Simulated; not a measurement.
Electron density at the Fe nucleus

Computed with an electronic-structure code, PBE, all electrons solved with PAW datasets made for each crystal (scalar-relativistic, Gaussian nuclei). The density averaged over the nucleus is about 101,000 e/Å³, so differences from AlFe (Pm-3m) are given. Where spin is on, moments are held parallel whatever the real order.

Unmarked cells are as deposited in a crystallographic database. A cell need not be the stable phase of its formula. Rows are drawn from cells with small computed forces and pressure, and only sets whose values lie well apart are shown.

```json
{"crystal": "AlFe (Pm-3m)", "Å³/atom": "12.3", "spin": "yes", "Δρ(0) (e/Å³)": "0.0", "Bader charge on Fe": "-1.58"}
{"crystal": "GaFe₃ (Pm-3m)", "Å³/atom": "12.7", "spin": "yes", "Δρ(0) (e/Å³)": "1.5", "Bader charge on Fe": "0.01"}
{"crystal": "FeCo (Pm-3m)", "Å³/atom": "11.7", "spin": "yes", "Δρ(0) (e/Å³)": "5.5", "Bader charge on Fe": "0.21"}
{"crystal": "FeO (R-3m)", "Å³/atom": "10.0", "spin": "yes", "Δρ(0) (e/Å³)": "-15.4", "Bader charge on Fe": "1.34"}
```

Bader charges come from the same cells on the default frozen-core PAW files.

(1) The isomer shift is α Δρ(0). For ⁵⁷Fe the nucleus is smaller in its excited state. Order the crystals from the most positive shift to the most negative.

Results:

(1) α is negative, so the lowest density comes first: FeO (R-3m), AlFe (Pm-3m), GaFe₃ (Pm-3m), FeCo (Pm-3m).

Timing: 8 timed runs behind this (inputs of 2 to 4 atoms) took 20 to 65 s of wall time each (median 30 s), on one thread (processor not recorded). The program was a development build.
